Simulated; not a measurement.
# TiIN: reading a single point

```xyz
6
Lattice="3.9677 0.0000 0.0000 0.0000 3.5388 0.0000 0.0000 0.0000 9.0157" Properties=species:S:1:pos:R:3 pbc="T T T"
N     0.0000    0.0000    8.7452
N     1.9839    1.7694    0.2705
Ti    0.0000    1.7694    0.7213
Ti    1.9839    0.0000    8.2945
I     0.0000    0.0000    2.8400
I     1.9839    1.7694    6.1758
```

Method: PBE, no spin polarisation; PAW, plane waves to 420 eV, 7×7×3 Γ-centred mesh, methfessel-paxton occupations (width 0.056 eV), atoms fixed.

**Contacts.** N–Ti at 2.03 Å: least valence density 0.67 e/Å³ and ELF 0.29 there. I–Ti at 2.76 Å: least valence density 0.32 e/Å³ and ELF 0.27 there. I–N at 3.11 Å: least valence density 0.18 e/Å³ and ELF 0.17 there, a closed-shell (ionic or weak) contact. Both are smooth PAW fields, read partly inside the augmentation spheres.
**Electronic structure.** The gap is 0.11 eV, direct at the points sampled. A semilocal functional usually gives too small a gap.
**Band edges.** Within 0.7 eV of the edges, the states project mainly on I p (75 %) and N p (13 %) below the gap and on Ti d (82 %) above it.
**Formation energy.** -1.14 eV an atom against the elements' usual phases (free molecules for gases, crystals otherwise, with no correction for O₂ or N₂), so it is bound against them; other compounds may still compete. Relaxing would lower it.
**Forces.** The largest is on Ti3 (and as large on other atoms): 0.82 eV/Å, components (0.00, 0.00, -0.82). It makes 61° with the line to a nearest neighbour, N1 at 2.03 Å.

Origin: a database entry at a rescaled volume. Caveats: no spin-orbit coupling, which can shift this gap by tenths of an eV; the gap is not wide against the smearing.

The run behind this (6 atoms in its input) took 41 s (wall time) on one thread (processor not recorded). The program was a development build.
